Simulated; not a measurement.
The system is Fe.

```
CELL_PARAMETERS angstrom
0.00000 1.94174 1.96511
1.49844 0.00000 1.96511
1.49844 1.94174 0.00000
ATOMIC_POSITIONS crystal
Fe 0.00000 0.00000 0.00000
```

- Program: an electronic-structure code
- Task: single point
- Functional: PBEsol
- Potentials or basis: built-in PAW
- Cutoff: 420 eV (not typed: the program's choice for these potentials)
- k mesh: 13 × 13 × 13
- Occupations: fermi-dirac, width 0.05 eV
- Spin: collinear spin, ferromagnetic start
- Starting moments: [3.0] μB

On this cell: pressure -10.4 GPa; net moment 2.18 μB per cell; site moments Fe +2.21 μB; band gap on the k mesh none (metal or under the smearing width).

The same run follows on a disturbed copy (cell strained at random at fixed volume):

```
Fe
1.0
     0.02266    1.95064    1.98371
     1.54059    0.03774    1.96369
     1.53438    1.92558    0.04203
Fe
1
Direct
  0.00146 0.98934 0.00323
```

Q: What changes?

A: The energy (extrapolated to zero smearing) moves by +15.0 meV/atom; pressure -9.4 GPa; net moment 2.21 μB per cell; site moments Fe +2.24 μB; band gap on the k mesh none (metal or under the smearing width).

Stress tensor (GPa, compression positive):
```
-15.94  -0.91  -1.09
 -0.91  -5.01  -2.64
 -1.09  -2.64  -7.17
```

Caveats: the PAW data sets come from PBE, with cores solved anew for the run's functional, which leaves a small shift of forces and pressure.

Of two timed runs behind this (PBEsol single point), the shorter needed 19 s of wall time and the longer 69 s, on one thread of Intel Xeon at 2.3 GHz. Launch command: `dft run input.yaml --threads 1 --pin off --max-ram 3584MiB --backend cpu --events-out ev --progress --plain --runs-dir out`. The hosts were shared with other jobs. The program was a development build.
